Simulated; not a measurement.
Bands of LaHg2

```
La Hg
1.0
     4.95800    0.00000    0.00000
    -2.47900    4.29375    0.00000
     0.00000    0.00000    3.64000
La Hg
1 2
Direct
  0.00000 0.00000 0.00000
  0.33333 0.66667 0.50000
  0.66667 0.33333 0.50000
```

Atoms are numbered in the order listed.

The cell is COD entry 1523851, as deposited and not checked against the literature; nothing was relaxed.

Spin–orbit coupling is left out, though it moves levels of the heavy atoms by tenths of an eV or more.

The calculation used an electronic-structure code, DFT, PBE, all-electron LAPW, scalar-relativistic.

Sampling and basis: a Γ-centred 8×8×9 k mesh, Fermi–Dirac smearing of 0.08 eV, basis error target 1 meV/atom, no spin polarisation.

Points in fractions of the reciprocal vectors of this cell: Γ (0, 0, 0), M (0.5, 0, 0), K (0.333, 0.333, 0), A (0, 0, 0.5), L (0.5, 0, 0.5), H (0.333, 0.333, 0.5). The path joins them by straight lines in the order Γ–M–K–Γ–A–L–H–A–L; legs that retrace an earlier one aren't tabulated. Energies are in eV from the Fermi level.

List the levels at Γ between -5 and 2.5 eV.

-1.03 (×2), -0.42, -0.22, 1.47 (×2), 1.63, 1.75, 1.80 (×2), 2.30.

List the levels at A between -5 and 2.5 eV.

-2.94, 0.85 (×2), 0.93 (×2), 1.25, 1.53, 1.77, 1.87 (×2), 1.91, 2.34 (×2).

List the levels at K between -5 and 2.5 eV.

-4.83 (×2), -2.55, 0.51, 1.42 (×2), 1.68 (×2), 1.69, 1.83, 1.89, 2.34 (×2).

What is the band gap?

none: with an odd electron count and no spin polarisation the bands can't all be full, a metal in this set-up (spin order or a larger cell could open a gap).

Cost: the run behind this (3 atoms in its input) took 50 s of wall time on one thread (processor not recorded). The command was `dft run input.yaml --threads 1 --pin off --max-ram 3072MiB --backend cpu --events-out ev --progress --plain --runs-dir out`. The program was a development build.
